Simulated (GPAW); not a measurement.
The system is SbAs.

```
Sb As
1.0
     2.03271    1.17359    3.71659
    -2.03271    1.17359    3.71659
     0.00000   -2.34718    3.71659
Sb As
1 1
Direct
  0.77090 0.77090 0.77090
  0.22910 0.22910 0.22910
```

The cell is a database's computed one.

Base run:

- Program: GPAW 26.7.0
- Functional: LDA
- Potentials or basis: the program's PAW data sets (release 1.2.1) made for this functional
- Cutoff: 450 eV
- Basis: pw
- k mesh: 6 × 6 × 6
- Occupations: fermi-dirac, width 0.05 eV
- Spin: no spin polarisation

Its results: pressure -4.3 GPa; largest force 0.058 eV/Å.

Problem. The run is repeated on the same cell with these changes: cutoff from 450 eV to 600 eV; spin from no spin polarisation to spin-orbit coupling, no magnetisation. What comes out?

Solution. Pressure -3.3 GPa; largest force 0.059 eV/Å.

Caveats: the cutoff is short for stress and forces, so pressures can be off by a GPa or more (some runs); spin-orbit coupling was added after a scalar SCF, so levels and gaps hold it while energy, forces, pressure and moments don't (some runs).

Not every run made on this cell is shown here.

Wall-clock times with 2 atoms in the input: LDA single point, 7.9 s; LDA band structure, 26 s. They ran on one thread of Intel Xeon 6975P-C (Granite Rapids). The times give a sense of scale, and aren't a controlled comparison. The hosts were shared with other jobs.
